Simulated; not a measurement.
GeP: do energies and stresses tell the same story?

All numbers below come from DFT PBE, scalar-relativistic, plane waves, PAW.

Settings: cutoff 420 eV, Γ-centred mesh 16×16×16 on the computed 2-atom cell, Gaussian smearing of 0.10 eV; no spin polarisation.

Relaxed cell: I4mm, a = 3.567 Å, b = 3.567 Å, c = 5.742 Å, α = 90.00°, β = 90.00°, γ = 90.00°, 2 atoms in the primitive cell. Whether it is the stable form of this composition wasn't checked.

Energies at zero smearing and pressures from the stress tensor, at volumes with shape and atoms relaxed:
```tsv
V (Å³/atom)	E − E(first) (meV/atom)	P (GPa)
16.069	0.00	12.76
16.617	-36.37	8.66
17.165	-59.90	5.30
17.712	-72.96	2.43
18.260	-76.95	0.01
18.808	-73.45	-1.99
19.356	-63.69	-3.69
20.086	-42.43	-5.60
```

Problem. Check P = −dE/dV between neighbouring volumes, and get the bulk modulus from the pressures alone.

Solution. With 1 eV/Å³ = 160.2 GPa:
```csv
middle V (Å³/atom),−ΔE/ΔV (GPa),mean P (GPa)
16.343,10.636,10.711
16.891,6.884,6.979
17.438,3.818,3.866
17.986,1.168,1.222
18.534,-1.025,-0.987
19.082,-2.853,-2.838
19.721,-4.665,-4.643
```

The two differ by 0.10 GPa at most. The mean of two end pressures misses the average over a step by about ΔV² P″/12, up to 0.06 GPa here; with that taken off 0.05 GPa remains. The stress is the derivative of the free energy, not of the energy at zero smearing, and with free energies 0.02 GPa remains. Around V = 18.260 Å³/atom, the two neighbours give B = −V ΔP/ΔV = 18.260 × 4.42 / 1.096 = 73.6 GPa, against B0 = 73.1 GPa from the Birch–Murnaghan fit of the energies.

Wall-clock times with 2 atoms in the input, where recorded: PBE cell relaxation, 27 s on 4 threads of Intel Xeon at 2.3 GHz; PBE single point, 2 min on one thread (processor not recorded); PBE fixed-volume relaxation (7 runs), 1.8 to 2.5 min each on one thread (processor not recorded). Each time covers all that its run computed. Some hosts were shared, so the times are rough. The program was a development build.
